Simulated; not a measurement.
## NbPd3

```yaml
crystal:
  lattice:
    - [-1.95827, 1.95827, 4.01803]
    - [1.95827, -1.95827, 4.01803]
    - [1.95827, 1.95827, -4.01803]
  atoms:
    - { symbol: Nb, position: [0.00000, 0.00000, 0.00000] }
    - { symbol: Pd, position: [0.50000, 0.50000, 0.00000] }
    - { symbol: Pd, position: [0.75000, 0.25000, 0.50000] }
    - { symbol: Pd, position: [0.25000, 0.75000, 0.50000] }
```

Atom numbers follow the list: Nb1, Pd2, Pd3, Pd4.

Conventional cell: a = 3.917 Å, b = 3.917 Å, c = 8.036 Å, α = 90.00°, β = 90.00°, γ = 90.00°. Around Nb (atom 1) lie 12 Pd at 2.77 to 2.81 Å. Pd (atom 2) has 4 Nb at 2.77 Å and 8 Pd at 2.81 Å as nearest neighbours. Pd (atom 3) is surrounded by 8 Pd at 2.77 to 2.81 Å and 4 Nb at 2.81 Å.

The cell is the one relaxed in the Materials Project (mp-1135), not relaxed further here; entries there can be hypothetical.

Spin polarisation is left out, and whether a magnetic state lies lower isn't shown here.

Levels of theory: DFT, LDA, all-electron LAPW, scalar-relativistic; DFT, LDA, PAW with the program's default frozen-core files, scalar-relativistic.

For LAPW: a Γ-centred 12×12×12 k mesh, Fermi–Dirac smearing of 0.05 eV, basis error target 1 meV/atom, no spin polarisation. PAW takes a cutoff of 420 eV at this cell (files made with PBE, cores remade for this functional). The runs share mesh, smearing and spin set-up. Values come from LAPW unless marked.

* Pressure at this cell: -11.28 GPa
* Band gap: none: with an odd electron count and no spin polarisation the bands can't all be full, a metal in this set-up (spin order or a larger cell could open a gap)
* Stress xx, yy, zz (compression positive): -11.37, -11.37, -11.11 GPa
* Density of states at the Fermi level (0.2 eV bin): 1.89 states/eV per cell
* Löwdin charges (with 1.30 e of the cell spilling out of the atomic basis, so their sizes and signs hang on that basis): Nb1 -0.95, Pd2 0.74, Pd3 0.75 e
* Bader charges (from the PAW run): Nb1 +1.38, Pd2 -0.48, Pd3 -0.45 e
* Volume per atom: 104.0 bohr³

Run times: of two timed runs behind this (inputs of 4 atoms), the shorter took 47 s of wall time and the longer 6.1 min, on one thread (processor not recorded). The program was a development build.
